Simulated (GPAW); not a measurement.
Crystal: HfS2.

```
Hf S
1.0
     3.63966    0.00000    0.00000
    -1.81983    3.15204    0.00000
     0.00000    0.00000    6.05556
Hf S
1 2
Cartesian
  0.0000 0.0000 0.0000
  0.0000 2.1014 1.4294
  1.8198 1.0507 4.6262
```

The cell is a database's computed one.

Base run:

- Program: GPAW 26.7.0
- Functional: HSE06
- Potentials or basis: GPAW PAW data sets (gpaw-data 1.2.1)
- Cutoff: 450 eV
- Basis: pw
- k mesh: 6 × 6 × 4
- Occupations: fermi-dirac, width 0.05 eV
- Spin: no spin polarisation

Its results: band gap on the k mesh 2.03 eV, indirect (least direct gap 2.87 eV); largest force 0.054 eV/Å.

Problem. The run is repeated on the same cell with these changes: functional from HSE06 to PBE; cutoff from 450 eV to 500 eV; k mesh from 6 × 6 × 4 to 7 × 7 × 4. What comes out?

Solution. Band gap on the k mesh 1.24 eV, indirect (least direct gap 1.92 eV); largest force 0.242 eV/Å.

Several settings changed at once, so the effect can't be laid on one alone.

Caveats: spin-orbit coupling is left out, which moves the levels of the heavy elements; exact exchange converges slowly with the k mesh, and this mesh is small (some runs); the PAW data sets were made with another functional, which shifts forces and pressure a little (some runs); the cutoff is short for stress and forces, so pressures can be off by a GPa or more (some runs); an odd mesh through Γ misses points on the zone boundary, where band edges often lie (some runs).

Wall time of the runs with 3 atoms in the input: PBE single point, 14 s on one thread of Arm Neoverse V2; HSE06 single point, 44 min on 8 MPI ranks of AMD EPYC 7R43 (Zen 3). This isn't a like-for-like benchmark. The hosts were shared with other jobs.
